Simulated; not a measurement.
# Stress against strain in SrGaGeH

```
CELL_PARAMETERS angstrom
4.22210 0.00000 0.00000
-2.11105 3.65645 0.00000
0.00000 0.00000 4.96910
ATOMIC_POSITIONS crystal
Sr 0.00000 0.00000 0.00000
Ga 0.66667 0.33333 0.55850
Ge 0.33333 0.66667 0.44020
H 0.66667 0.33333 0.90560
```

Atoms are numbered in the order listed.

The conventional cell has a = 4.222 Å, b = 4.222 Å, c = 4.969 Å, α = 90.00°, β = 90.00°, γ = 120.00°. Sr (atom 1) is surrounded by 3 H at 2.48 Å. Ga (atom 2) is surrounded by 1 H at 1.72 Å. Ge (atom 3) has 3 Ga at 2.51 Å as nearest neighbours. H (atom 4) has 1 Ga at 1.72 Å as nearest neighbours.

The cell is COD entry 4124013, as deposited and not checked against the literature; nothing was relaxed.

Method: DFT, PBEsol, all-electron LAPW, scalar-relativistic.

Settings: a Γ-centred 8×8×6 k mesh, Fermi–Dirac smearing of 0.03 eV, basis error target 1 meV/atom, no spin polarisation.

The strain is applied along the Cartesian axes of the cell as listed (the other components stay zero). Fractional coordinates are held (clamped ions).

σ is the change of stress from the unstrained cell, whose pressure is -1.31 GPa (positive in compression); in σ tension is positive, so slopes are stress–strain coefficients at that pressure.

Only quantities that a quadratic follows smoothly over the whole series are listed; rougher ones are left out.

```
εxx = εyy  σzz (GPa)  σxx (GPa)
  -0.0200      -0.79      -3.54
   0.0000       0.00       0.00
   0.0100       0.34       1.48
   0.0200       0.65       2.76
```

(1) Fit the series and read off the stiffness at zero strain.

(2) One run, at εxx = εyy = -0.0100, is withheld. Predict its row.

Results:

(1) Least-squares fits y = p0 + p1 x + p2 x² to the rows give σzz (GPa): p1 = 36, p2 = -170; σxx (GPa): p1 = 158, p2 = -980. So C13 + C23 = 36 GPa and C11 + C12 = 158 GPa, for these axes.

(2) The fits give -0.38, -1.67; the run gave -0.37, -1.67.

Timing: 5 timed runs behind this (inputs of 4 atoms) needed 2 to 2.8 min of wall time each (median 2.2 min), on one thread of Arm Neoverse V2. Launch command: `dft run input.yaml --threads 1 --pin off --max-ram 4096MiB --backend cpu --events-out ev --progress --plain --runs-dir out`. The hosts were shared with other jobs. The program was a development build.
